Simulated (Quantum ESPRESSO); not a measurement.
Crystal: HgS.

```
Hg S
1.0
     0.00000    2.92585    2.92585
     2.92585    0.00000    2.92585
     2.92585    2.92585    0.00000
Hg S
1 1
Direct
  0.00000 0.00000 0.00000
  0.75000 0.75000 0.75000
```

Measurements of this composition are mostly on another form, of space group No. 152.

| Item | Value |
| --- | --- |
| Program | Quantum ESPRESSO 7.5 |
| Task | phonons |
| Functional | vdW-DF-cx |
| Potentials or basis | PseudoDojo 0.4.1 SR PBE standard |
| Cutoff | 898 eV |
| Density cutoff | 3592 eV |
| k mesh | 8 × 8 × 8 |
| Occupations | methfessel-paxton, width 0.136 eV |
| Spin | no spin polarisation |
| Mixing beta | 0.5 |
| Most SCF iterations | 120 |
| SCF threshold | 4e-10 Ry |

Q: What is the highest optical frequency at the zone centre?

A: 180 cm⁻¹, a mode of symmetry T2 (IR and Raman).

Optical modes at Γ, degenerate ones joined:
```csv
cm⁻¹,components,symmetry,active in
180,3,T2,IR and Raman
```

Time and hardware: the vdW-DF-cx phonon run behind this took 12 min of wall time on one thread of Arm Neoverse V2. The host was shared, so the time is rough.
